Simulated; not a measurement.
# LaNiC2: relaxed, then solved by several methods, part 2 of 2

What cell, bands and charges does LaNiC2 have, and do the methods agree? The runs shown use PAW and LAPW. Its runs: cell and atoms relaxed (PAW and LAPW); the reference run (LAPW and PAW); no relativity (LAPW).

DFT PBE; a Materials Project cell. Earlier steps stand in the parts before.

### Step 5. The relaxed cell, PAW

input.yaml reads:

```yaml
crystal:
  lattice:
    - [4.0021243897, 0.0, 0.0]
    - [0.0, 2.283533516, 3.0661867224]
    - [0.0, -2.283533516, 3.0661867224]
  atoms:
    - { symbol: La, position: [0.0, -9.4384e-06, -9.4384e-06] }
    - { symbol: Ni, position: [0.5, 0.6125729461, 0.6125729461] }
    - { symbol: C, position: [0.5, 0.4503352953, 0.152100197] }
    - { symbol: C, position: [0.5, 0.152100197, 0.4503352953] }
kpoints:
  mp_grid: { grid: [9, 10, 10] }
scf:
  occupations: { method: fermi_dirac, width: 0.05 }
hamiltonian:
  xc: pbe
  pseudopotentials: { kind: paw }
output:
  forces: true
  stress: true
  eigenvalues: true
  populations: true
  write_density: true
  write_potential: true
  elf: true
  volumetric_format: npy
```

The run is started by

```console
$ dft run input.yaml --threads 2 --pin off --max-ram 6144MiB --backend cpu --events-out ev --progress --plain --runs-dir out
```

Standard output:

```text
La: projections on atomic orbitals take those of the free atom [Kr 4d10] 4f0 5s2 5p6 5d1 6s2, of charge +0.00 (hamiltonian.pseudopotentials.projection_atoms); the dataset's partial waves leave at most 1.9e-5 of an orbital's norm unspanned inside its sphere
[... 10 set-up lines as earlier in the session ...]
Crystal: 4 atoms, lattice volume = 56.044 Å³
Basis set: ecut = 420 eV, 1117 PW (Γ), exchange–correlation on 54×54×54 points (8 copies of the dense FFT grid, shifted against one another)
Bands: 23, of which v1, the nominal top of the filled ones, is band 19 counted from 1 (18 counted from 0)
[... 2 set-up lines as earlier in the session ...]
k-points: 155 of 900 (time reversal used)
Non-local potential: La, projectors of the file, l = 0: 3, l = 1: 2, l = 2: 2, l = 3: 3
Non-local potential: Ni, projectors of the file, l = 0: 3, l = 1: 2, l = 2: 3, l = 3: 1
Non-local potential: C, projectors of the file, l = 0: 2, l = 1: 2, l = 2: 1
PAW form: soft (Blöchl's): semilocal exchange-correlation on the pseudo side does not see the compensation charge
PAW one-centre angular grid: La, 590 points (default); XC on 64 Gauss nodes
PAW one-centre angular grid: Ni, 590 points (default); XC on 64 Gauss nodes
PAW one-centre angular grid: C, 110 points (default); XC on 64 Gauss nodes
Initial density: superposition of atomic densities (neutral atoms: chi_scale 0, normalization atom), corrected by the library's trained network
Initial wavefunctions: pseudopotential atomic-orbital guess
[... 1 set-up line as earlier in the session ...]
SCF iter   1: F=—  HF=-12592.731060 eV  |F-HF|=—  |Δ(HF+E_count)|=         —  Δρ=9.35e-3  dr2=3.77e-2  ethr=1.77e-3  ⟨swp⟩=4.4  Hψ=14139  notcnv=0
preconditioner: auto → Kerker (q_TF=auto, 2.546 Å⁻¹)  [metal: Δε(μ)=0.015 eV  Ē_g=8.969 eV  σ=0.050 eV  W_gap=0.08  n_scr=16 (ndim 8)  ℏωp=25.8 eV  f_vac=0.000  D(μ)=2.19/eV (n_scr^D=20)]
SCF iter   2: F=—  HF=-12592.728998 eV  |F-HF|=—  |Δ(HF+E_count)|=   2.06e-3  Δρ=2.79e-3  dr2=4.08e-3  ethr=1.02e-4  ⟨swp⟩=2.5  Hψ=7621  notcnv=0
SCF iter   3: F=—  HF=-12592.728983 eV  |F-HF|=—  |Δ(HF+E_count)|=   1.46e-5  Δρ=1.21e-3  dr2=9.69e-4  ethr=1.10e-5  ⟨swp⟩=2.7  Hψ=6185  notcnv=0
SCF iter   4: F=—  HF=-12592.728997 eV  |F-HF|=—  |Δ(HF+E_count)|=   1.41e-5  Δρ=4.98e-4  dr2=1.23e-4  ethr=2.62e-6  ⟨swp⟩=2.4  Hψ=5039  notcnv=0
SCF iter   5: F=—  HF=-12592.728995 eV  |F-HF|=—  |Δ(HF+E_count)|=   2.28e-6  Δρ=8.55e-5  dr2=5.39e-6  ethr=3.31e-7  ⟨swp⟩=2.5  Hψ=5695  notcnv=0
SCF iter   6: F=—  HF=-12592.728988 eV  |F-HF|=—  |Δ(HF+E_count)|=   7.13e-6  Δρ=3.77e-5  dr2=9.45e-7  ethr=1.46e-8  ⟨swp⟩=2.5  Hψ=6138  notcnv=0
SCF iter   7: F=—  HF=-12592.728988 eV  |F-HF|=—  |Δ(HF+E_count)|=   5.92e-8  Δρ=1.39e-5  dr2=1.05e-7  ethr=2.55e-9  ⟨swp⟩=2.5  Hψ=5561  notcnv=0
SCF iter   8: F=-12592.728988 eV  HF=-12592.728988 eV  |F-HF|=8.84e-9  |Δ(HF+E_count)|=   1.16e-8  Δρ=5.89e-6  dr2=1.98e-8  ethr=2.70e-10  ⟨swp⟩=9.1  Hψ=25479  notcnv=0
SCF 1 converged in 8 iterations: F = -12592.728988 eV  dr2 = 1.98e-8
SCF converged after 8 iterations
Free energy (F): -12592.728988 eV
Harris-Foulkes:  -12592.728988 eV  (|F-HF|=8.84e-9)
Internal energy: -12592.710966 eV  (E = F + TS)
E sigma→0 (E₀):  -12592.719977 eV
Entropy (-TS):   -0.018022 eV (-4.505 meV/atom)
Fermi energy:    13.641639 eV
--- Per-component energies (eV) ---
  E_band       = -351.523204
  E_kinetic    = 651.827116
  E_local      = -5289.312718  (includes V_loc(G=0)·N_el)
  E_nonlocal   = 783.256599
  E_hartree    = 2239.294827
  E_xc         = -321.042938
  E_vxc        = -377.082254  (∫ρ·V_xc dr)
  E_paw        = -7242.611921  (= ΣΔE_a)
  E_vpaw       = -598.791073  (= ΣTr[D̂ρ^β])
  E_aug_tail   = 0.000506  (compensation charges beyond the density's cutoff)
  E_ewald      = -3414.122436
  E_smearing   = -0.018022  (= −TS)
  E_closure    = -0.000000  (closes the sum)
  Σ components = -12592.728988   (vs F -12592.728988, Δ=0.00e0)
--- Forces (eV/Å), atoms counted from 1 ---
  atom   1  La    -0.00000000     0.00000000    -0.00003491
  atom   2  Ni     0.00000000    -0.00000000     0.00002806
  atom   3  C     -0.00000000    -0.00006102    -0.00001279
  atom   4  C      0.00000000     0.00006102    -0.00001279
  max |Σ_I F_I| component: 3.24e-5 eV/Å
--- Stress (GPa, compression-positive) ---
        0.016684       0.000000       0.000000
        0.000000      -0.000241      -0.000000
        0.000000      -0.000000       0.027213
  P = ⅓ Tr σ = 0.0146 GPa (0.146 kbar)
--- Band table (eV; the first three rows and the last of 155) ---
  k-point 0: bands = ["-90.1851", "-50.7028", "-50.6851", "-50.3559", "-18.8749", "-2.6228", "-2.4973", "-2.4160", "-1.5380", "5.7831", "7.4650", "8.6994", "9.7971", "10.4469", "11.0891", "11.4112", "11.9397", "12.6505", "13.9909", "14.1285", "14.5305", "15.6042", "15.9797"]
  k-point 1: bands = ["-90.1851", "-50.7029", "-50.6851", "-50.3559", "-18.8685", "-2.6739", "-2.6102", "-2.3983", "-1.4120", "5.6947", "7.5041", "8.8222", "9.6752", "10.5235", "11.1090", "11.4109", "11.7567", "12.5231", "13.9883", "14.3392", "14.5552", "15.6290", "15.9841"]
  k-point 2: bands = ["-90.1851", "-50.7029", "-50.6852", "-50.3559", "-18.8516", "-3.0032", "-2.5771", "-2.3874", "-1.1739", "5.4792", "7.6359", "9.0760", "9.3762", "10.7134", "11.1575", "11.2930", "11.4202", "12.3676", "13.9575", "14.5722", "14.7321", "15.7390", "15.9522"]
  k-point 154: bands = ["-90.1851", "-50.7031", "-50.6855", "-50.3560", "-18.7179", "-3.1267", "-3.0094", "-2.7497", "-1.2785", "5.7175", "6.6803", "8.7530", "9.3712", "10.3310", "11.0472", "11.5641", "11.6377", "12.1278", "13.4240", "15.3123", "15.7844", "15.8516", "15.8722"]
--- Löwdin populations: 4 sites ---
  site symbol       q [e]
     0     La     10.6349
     1     Ni     17.2620
     2      C      4.4657
     3      C      4.4657
  spilling = 0.004641 (of n_electrons = 37.000000)
```

Run time: 15 s. Hardware: 2 threads of Arm Neoverse V2, shared host; peak memory 0.51 GiB.

Result: pressure 0.01 GPa; no gap.

The fields are shown in the conventional cell of this run's space group, carried over from its grid by interpolation.

Density in a lattice plane of the grid's cell (edges 4.57 and 6.13 Å, at 0.500 of the third edge), which holds Ni and C.

Values in e/Å³, 12 rows by 8 columns:
```
 0.08  0.17  0.58  0.91  0.76  0.91  0.58  0.17
 0.18  0.35  1.42  1.70  1.86  1.70  1.42  0.35
 0.77  0.55  1.39  1.64  1.65  1.64  1.39  0.55
24.40  2.56  0.58  0.56  0.45  0.56  0.58  2.56
43.79  3.89  0.29  0.15  0.11  0.15  0.29  3.89
 2.11  0.68  0.25  0.10  0.06  0.10  0.25  0.68
 0.76  0.91  0.58  0.17  0.08  0.17  0.58  0.91
 1.86  1.70  1.42  0.35  0.18  0.35  1.42  1.70
 1.65  1.64  1.39  0.55  0.77  0.55  1.39  1.64
 0.45  0.56  0.58  2.56 24.40  2.56  0.58  0.56
 0.11  0.15  0.29  3.89 43.79  3.89  0.29  0.15
 0.06  0.10  0.25  0.68  2.11  0.68  0.25  0.10
```
Columns run along the first of these edges and rows up along the second, over one cell in 8 and 12 even steps from the bottom left corner. Atoms in the plane (fractional): Ni at (0.00, 0.61), Ni at (0.50, 0.11), C at (0.15, 0.30), C at (0.65, 0.80), C at (0.35, 0.80), C at (0.85, 0.30).

ELF in the same plane.

Ten even steps from '0' (0.02) to '9' (0.89):
```
002467753235776420
014788877677888741
125897337973379852
124895017971059842
112698348984389621
321268778887786212
653136665556663135
763223332123332236
542122210001222124
221243200000234212
235776420002467753
677888741014788877
973379852125897337
971059842124895017
984389621112698348
887786212321268778
556663135653136665
123332236763223332
001222124542122210
000234212221243200
```
Columns run along the first of these edges and rows up along the second, over one cell in 18 and 20 even steps from the bottom left corner. Atoms in the plane (fractional): Ni at (0.00, 0.61), Ni at (0.50, 0.11), C at (0.15, 0.30), C at (0.65, 0.80), C at (0.35, 0.80), C at (0.85, 0.30).

Both are smooth fields of the valence electrons: close to the nuclei they are not physical.

The highest ELF values outside the cores: 0.89 on the C–C line, 0.7 Å from C; 0.86 on the C–Ni line, 0.7 Å from C.

### Step 6. Cell and atoms relaxed, LAPW

input.yaml, as its differences from that of step 5:

```diff
@@ -16,3 +16,3 @@
   xc: pbe
-  pseudopotentials: { kind: paw }
+  pseudopotentials: { kind: all_electron, lapw: { basis_error: 0.0005 } }
 output:
@@ -21,6 +21,5 @@
   eigenvalues: true
-  populations: true
-  write_density: true
-  write_potential: true
-  elf: true
-  volumetric_format: npy
+relax:
+  f_tol: 0.005
+  max_steps: 12
+  cell: {}
```

The run is started by

```console
$ dft run input.yaml --threads 2 --pin off --max-ram 6144MiB --backend cpu --events-out ev --progress --plain --runs-dir out
```

Standard output (excerpt; [...] marks lines left out):

```text
[...]
LAPW: plane waves up to 13.189 Å⁻¹, error target 5.0e-4 eV per atom; small_component_spin mean_spin; C in spheres of 0.661 Å, 6 of its electrons in bands, Dirac shells []; Ni in spheres of 0.958 Å, 18 of its electrons in bands, Dirac shells []; La in spheres of 0.958 Å, 39 of its [...]
[... 5 set-up lines as earlier in the session ...]
[...]
Crystal: 4 atoms, lattice volume = 56.044 Å³
Basis set: ecut = 662.7623599268054 eV, 2153 PW (Γ), exchange–correlation at level 2
Bands: 42, of which v1, the nominal top of the filled ones, is band 35 counted from 1 (34 counted from 0)
[...]
       -0.042756      -0.000000       0.000000
       -0.000000      -0.036741      -0.000000
        0.000000      -0.000000      -0.014642
  P = ⅓ Tr σ = -0.0314 GPa (-0.314 kbar)
--- Band table (eV; the first three rows and the last of 155) ---
[...]
--- Relaxed structure (2 steps of the walk, 2 accepted, 1 SCFs on fresh bases) ---
  F+E_penalty+E_count = -274565.82242291 eV   max|allowed force component| = 4.341e-3 eV/Å   (the final SCF, on the basis selected at the relaxed cell)
  cell:  # Å, volume = 56.0608 Å³
    - [4.003578377849287, 5.678464858926172e-20, -1.2474165568572037e-19]
    - [-6.316934096214781e-20, 2.2829498458062063, 3.066794392106314]
    - [-1.2796974975582916e-19, -2.2829498458062063, 3.066794392106314]
  atoms:
    - { symbol: La, position: [1.007067074869441e-21, -2.1278085100771646e-5, -2.1278085100771646e-5] }
    - { symbol: Ni, position: [0.5, 0.6125454789245405, 0.6125454789245405] }
    - { symbol: C, position: [0.5, 0.4503912618175758, 0.15208353734298455] }
    - { symbol: C, position: [0.5, 0.15208353734298455, 0.4503912618175758] }
```

It took 10 min on 2 threads of Arm Neoverse V2, shared host; peak memory 2 GiB.

Step by step:

```tsv
step	energy from step 1 (eV/cell)	largest force component (eV/Å)	pressure (GPa)	volume (Å³)
1	0.0000	0.0039	0.00	56.04
2	0.0000	0.0043	-0.03	56.06
3	0.0000	0.0043	-0.03	56.06
```

Step 1 is the start. Step 3 repeats the geometry before on a plane-wave basis chosen anew for that cell, so the energy can jump there without any move; the table keeps such jumps.

| input's cell | before | after | change |
| --- | --- | --- | --- |
| a (Å) | 4.002 | 4.004 | +0.0 % |
| b (Å) | 3.823 | 3.823 | +0.0 % |
| c (Å) | 3.823 | 3.823 | +0.0 % |
| α (°) | 73.35 | 73.33 | -0.02° |
| volume (Å³/atom) | 14.01 | 14.02 | +0.0 % |

This run gives: pressure -0.03 GPa; no gap; largest force 0.004 eV/Å.

### Step 7. No relativity, LAPW

input.yaml, as its differences from that of step 6:

```diff
@@ -12,2 +12,14 @@
   mp_grid: { grid: [9, 10, 10] }
+  band_path:
+    path:
+      - [0.0, 0.0, 0.0]
+      - [0.0, 0.5, 0.5]
+      - [0.0, 0.6113379579, 0.3886620421]
+      - [0.0, 0.3886620421, -0.3886620421]
+      - [0.0, 0.0, 0.0]
+      - [0.5, 0.0, 0.0]
+      - [0.5, 0.3886620421, -0.3886620421]
+      - [0.5, 0.6113379579, 0.3886620421]
+      - [0.5, 0.5, 0.5]
+    npoints: 8
 scf:
@@ -16,3 +28,6 @@
   xc: pbe
-  pseudopotentials: { kind: all_electron, lapw: { basis_error: 0.0005 } }
+  pseudopotentials:
+    kind: all_electron
+    lapw: { basis_error: 0.0005 }
+    relativity: none
 output:
@@ -21,5 +36,2 @@
   eigenvalues: true
-relax:
-  f_tol: 0.005
-  max_steps: 12
-  cell: {}
+  populations: true
```

The run is started by

```console
$ dft run input.yaml --threads 2 --pin off --max-ram 6144MiB --backend cpu --events-out ev --progress --plain --runs-dir out
```

Standard output:

```text
La: projections on atomic orbitals take those of the free atom 1s2 2s2 2p6 3s2 3p6 3d10 4s2 4p6 4d10 4f0 5s2 5p6 5d1 6s2, of charge +0.00 (hamiltonian.pseudopotentials.projection_atoms)
Ni: projections on atomic orbitals take those of the free atom 1s2 2s2 2p6 3s2 3p6 3d8 4s2, of charge +0.00 (hamiltonian.pseudopotentials.projection_atoms)
C: projections on atomic orbitals take those of the free atom 1s2 2s2 2p2, of charge +0.00 (hamiltonian.pseudopotentials.projection_atoms)
LAPW: plane waves up to 12.793 Å⁻¹, error target 5.0e-4 eV per atom; C in spheres of 0.681 Å, 6 of its electrons in bands, Dirac shells []; Ni in spheres of 0.982 Å, 18 of its electrons in bands, Dirac shells []; La in spheres of 0.982 Å, 39 of its electrons in bands, Dirac shells []
[... 2 set-up lines as earlier in the session ...]
Pseudopotential: La, LAPW, valence charge 39, Schrödinger's equation, point nucleus
Pseudopotential: Ni, LAPW, valence charge 18, Schrödinger's equation, point nucleus
Pseudopotential: C, LAPW, valence charge 6, Schrödinger's equation, point nucleus
[... 5 set-up lines as earlier in the session ...]
Crystal: 4 atoms, lattice volume = 56.044 Å³
Basis set: ecut = 623.5700032484633 eV, 1977 PW (Γ), exchange–correlation at level 2
Bands: 42, of which v1, the nominal top of the filled ones, is band 35 counted from 1 (34 counted from 0)
[... 2 set-up lines as earlier in the session ...]
k-points: 155 of 900 (time reversal used)
[... 6 set-up lines as earlier in the session ...]
iter 1 solved again at ethr=9.20e-3 eV; its pass at ethr=1.00e-1 eV (dr2=6.35e0 eV) is discarded
SCF iter   1: F=—  HF=-266890.810505 eV  |F-HF|=—  |Δ(HF+E_count)|=         —  Δρ=7.76e-2  dr2=6.37e0  ethr=9.20e-3  ⟨swp⟩=2.0  Hψ=42698  notcnv=0
preconditioner: auto → Kerker (q_TF=auto, 2.825 Å⁻¹)  [metal: Δε(μ)=0.001 eV  Ē_g=8.261 eV  σ=0.050 eV  W_gap=0.01  n_scr=22 (ndim 8)  ℏωp=25.8 eV  f_vac=0.000  D(μ)=3.06/eV (n_scr^D=24)]
SCF iter   2: F=—  HF=-266890.106347 eV  |F-HF|=—  |Δ(HF+E_count)|=   7.04e-1  Δρ=7.43e-2  dr2=4.28e0  ethr=9.20e-3  ⟨swp⟩=2.3  Hψ=18797  notcnv=0
SCF iter   3: F=—  HF=-266889.652208 eV  |F-HF|=—  |Δ(HF+E_count)|=   4.54e-1  Δρ=5.07e-2  dr2=3.12e0  ethr=6.20e-3  ⟨swp⟩=2.5  Hψ=18754  notcnv=0
SCF iter   4: F=—  HF=-266889.158474 eV  |F-HF|=—  |Δ(HF+E_count)|=   4.94e-1  Δρ=2.94e-2  dr2=1.09e0  ethr=4.52e-3  ⟨swp⟩=2.0  Hψ=18135  notcnv=0
iter 5 solved again at ethr=1.41e-4 eV; its pass at ethr=1.58e-3 eV (dr2=9.74e-2 eV) is discarded
SCF iter   5: F=—  HF=-266888.994062 eV  |F-HF|=—  |Δ(HF+E_count)|=   1.64e-1  Δρ=1.09e-2  dr2=9.79e-2  ethr=1.41e-4  ⟨swp⟩=2.0  Hψ=33212  notcnv=0
SCF iter   6: F=—  HF=-266888.971125 eV  |F-HF|=—  |Δ(HF+E_count)|=         —  Δρ=7.67e-3  dr2=4.42e-2  ethr=1.41e-4  ⟨swp⟩=2.8  Hψ=19710  notcnv=0
the basis was enlarged: its passes take 699.2 KiB over the memory plan, 2 of 2 planned eigensolver slots
SCF iter   7: F=—  HF=-266888.965186 eV  |F-HF|=—  |Δ(HF+E_count)|=   5.94e-3  Δρ=4.07e-3  dr2=1.32e-2  ethr=6.41e-5  ⟨swp⟩=2.0  Hψ=18088  notcnv=0
SCF iter   8: F=—  HF=-266888.964317 eV  |F-HF|=—  |Δ(HF+E_count)|=   8.68e-4  Δρ=1.96e-3  dr2=4.16e-3  ethr=1.92e-5  ⟨swp⟩=2.1  Hψ=18634  notcnv=0
SCF iter   9: F=—  HF=-266888.963843 eV  |F-HF|=—  |Δ(HF+E_count)|=   4.75e-4  Δρ=7.71e-4  dr2=6.30e-4  ethr=6.03e-6  ⟨swp⟩=2.0  Hψ=18511  notcnv=0
SCF iter  10: F=—  HF=-266888.963756 eV  |F-HF|=—  |Δ(HF+E_count)|=   8.69e-5  Δρ=1.57e-4  dr2=2.41e-5  ethr=9.12e-7  ⟨swp⟩=2.2  Hψ=18559  notcnv=0
SCF iter  11: F=—  HF=-266888.963755 eV  |F-HF|=—  |Δ(HF+E_count)|=   8.33e-7  Δρ=1.02e-4  dr2=9.29e-6  ethr=3.49e-8  ⟨swp⟩=3.0  Hψ=18879  notcnv=0
SCF iter  12: F=—  HF=-266888.963754 eV  |F-HF|=—  |Δ(HF+E_count)|=   6.74e-7  Δρ=5.92e-5  dr2=3.02e-6  ethr=1.35e-8  ⟨swp⟩=2.0  Hψ=18516  notcnv=0
SCF iter  13: F=—  HF=-266888.963754 eV  |F-HF|=—  |Δ(HF+E_count)|=   3.94e-7  Δρ=1.00e-5  dr2=1.02e-7  ethr=4.37e-9  ⟨swp⟩=2.1  Hψ=18526  notcnv=0
SCF iter  14: F=-266888.963754 eV  HF=-266888.963754 eV  |F-HF|=4.54e-9  |Δ(HF+E_count)|=   2.79e-9  Δρ=3.51e-6  dr2=1.12e-8  ethr=1.48e-10  ⟨swp⟩=3.0  Hψ=19311  notcnv=0
SCF 1 converged in 14 iterations: F = -266888.963754 eV  dr2 = 1.12e-8
NSCF: frozen V_eff on 65 k-points
SCF converged after 14 iterations
Free energy (F): -266888.963754 eV
Harris-Foulkes:  -266888.963754 eV  (|F-HF|=4.54e-9)
Internal energy: -266888.939090 eV  (E = F + TS)
E sigma→0 (E₀):  -266888.951422 eV
Entropy (-TS):   -0.024664 eV (-6.166 meV/atom)
Fermi energy:    15.646676 eV
--- Per-component energies (eV) ---
  E_band       = -11620.545814
  E_kinetic    = 266773.846496
  E_xc         = -7366.179736
  E_electrostatic = -526296.605850  (all electrons and nuclei)
  E_smearing   = -0.024664  (= −TS)
  E_closure    = 0.000000  (closes the sum)
  E_atoms      = -266856.519296  (free atoms, spherical and without spin; not in F)
  Σ components = -266888.963754   (vs F -266888.963754, Δ=0.00e0)
  Basis errors (estimates in eV, not in F): energy 2.7e-4 per atom: plane waves 2.5e-4 (1.6e-4 summed), levels above the bands 2.3e-15, relativity 0.0e0, radial functions 2.3e-5, core shells 4.0e-7; eigenvalues (radial functions only) 1.4e-6; not estimated: angular momenta, meshes, grids; target (lapw.basis_error) 5.0e-4; muffin-tin radii C 0.681 Å, Ni 0.982 Å, La 0.982 Å
--- Forces (eV/Å), atoms counted from 1 ---
  atom   1  La     0.00000000    -0.00000000     0.00389474
  atom   2  Ni    -0.00000000     0.00000000    -0.05763382
  atom   3  C      0.00000000    -0.31984941     0.02685737
  atom   4  C     -0.00000000     0.31984941     0.02685737
  max |Σ_I F_I| component: 2.43e-5 eV/Å
--- Stress (GPa, compression-positive) ---
        2.507111       0.000000       0.000000
        0.000000       1.709562      -0.000000
        0.000000      -0.000000       1.398778
  P = ⅓ Tr σ = 1.8718 GPa (18.718 kbar)
--- Band table (eV; the first three rows and the last of 155) ---
  k-point 0: bands = ["-807.9626", "-807.9587", "-807.9533", "-807.9417", "-807.9411", "-250.2571", "-250.2424", "-220.5910", "-170.4325", "-170.4319", "-170.4298", "-84.8805", "-82.8425", "-82.8249", "-82.8085", "-82.8035", "-82.8000", "-47.7104", "-47.7091", "-47.4047", "-12.8103", "0.2101", "0.4776", "0.7009", "1.1378", "7.8983", "9.7473", "10.8418", "11.9957", "12.5767", "13.0536", "13.3750", "13.9971", "14.6770", "15.8472", "15.8518", "16.0525", "16.2925", "16.5051", "16.5768", "16.6340", "16.6970"]
  k-point 1: bands = ["-807.9626", "-807.9587", "-807.9533", "-807.9417", "-807.9411", "-250.2571", "-250.2424", "-220.5910", "-170.4325", "-170.4319", "-170.4298", "-84.8805", "-82.8425", "-82.8249", "-82.8085", "-82.8035", "-82.8000", "-47.7104", "-47.7092", "-47.4047", "-12.7992", "0.0629", "0.4927", "0.7024", "1.2313", "7.8435", "9.7512", "10.9683", "11.8606", "12.6467", "13.0771", "13.3802", "13.8353", "14.5441", "15.8680", "15.9535", "16.0681", "16.3393", "16.5098", "16.5573", "16.6453", "16.6915"]
  k-point 2: bands = ["-807.9626", "-807.9587", "-807.9533", "-807.9417", "-807.9411", "-250.2571", "-250.2424", "-220.5910", "-170.4325", "-170.4319", "-170.4298", "-84.8805", "-82.8425", "-82.8249", "-82.8085", "-82.8035", "-82.8000", "-47.7105", "-47.7092", "-47.4047", "-12.7698", "-0.2521", "0.5327", "0.7126", "1.4065", "7.6976", "9.8239", "11.2157", "11.5363", "12.8149", "13.1245", "13.4048", "13.4060", "14.3940", "15.9019", "15.9592", "16.1914", "16.4219", "16.5026", "16.5211", "16.6721", "16.6994"]
  k-point 154: bands = ["-807.9626", "-807.9587", "-807.9533", "-807.9417", "-807.9411", "-250.2571", "-250.2424", "-220.5910", "-170.4325", "-170.4319", "-170.4298", "-84.8805", "-82.8425", "-82.8249", "-82.8084", "-82.8035", "-82.8000", "-47.7109", "-47.7094", "-47.4048", "-12.5389", "-0.1587", "0.0121", "0.3235", "0.9099", "7.8553", "8.8944", "10.9353", "11.6806", "12.3366", "13.0771", "13.5528", "13.6133", "14.1167", "15.6183", "16.2118", "16.3995", "16.4160", "16.4195", "16.4929", "16.5184", "16.6652"]
--- Löwdin populations: 4 sites ---
  site symbol       q [e]
     0     La     56.6002
     1     Ni     27.1969
     2      C      6.5149
     3      C      6.5149
  spilling = 0.001784 (of n_electrons = 97.000000)
```

It took 5.7 min on 2 threads of Arm Neoverse V2, shared host; peak memory 1.7 GiB.

Result: pressure 1.87 GPa; no gap; largest force 0.321 eV/Å.

At the corners of the path (eV, zero at the Fermi level):

```tsv
point	band 31	band 32	band 33	band 34	band 35	band 36	band 37
Γ	-2.59	-2.27	-1.65	-0.97	0.20	0.21	0.41
Y	-3.17	-2.94	-2.10	-1.25	0.59	0.65	0.75
C0	-2.84	-2.55	-2.31	-1.27	0.14	0.64	0.71
Σ0	-2.84	-2.55	-2.31	-1.27	0.14	0.64	0.71
Γ	-2.59	-2.27	-1.65	-0.97	0.20	0.21	0.41
Z	-2.46	-2.12	-1.95	-0.83	-0.46	-0.05	0.37
A0	-2.67	-2.30	-2.00	-1.64	0.25	0.59	0.74
E0	-2.67	-2.30	-2.00	-1.64	0.25	0.59	0.74
T	-2.56	-2.09	-1.98	-1.58	-0.02	0.56	0.75
```

### Step 8. The series in one table

| run | pressure (GPa) | largest force (eV/Å) | SCF cycles, by the record's count |
| --- | --- | --- | --- |
| Relaxed cell, LAPW | 0.00 | 0.004 | 14 |
| Relaxed cell, PAW | 0.01 | 0.000 | 8 |
| No relativity, LAPW | 1.87 | 0.321 | 14 |

### Step 9. Outcome

What follows sums up all 2 parts.

| quantity | value |
| --- | --- |
| volume, relaxed (PAW) | 14.011 Å³/atom, Amm2 |
| volume, relaxed (LAPW) | 14.015 Å³/atom, Amm2 |
| gap (LAPW) | none |

Relaxing changes the volume by +1.0 %, to 14.01 Å³/atom; LAPW ends +0.03 % from PAW, inside the stress tolerance. The count of 69 electrons in bands leaves a band partly filled, so there is no gap. In pressure, PAW differs from LAPW by +0.01 GPa. Spin-orbit coupling is left out, though the cell holds La; in elements this heavy it can shift bands and gaps by tenths of an eV. Spin polarisation is left out here, though a magnetic state may lie well lower.
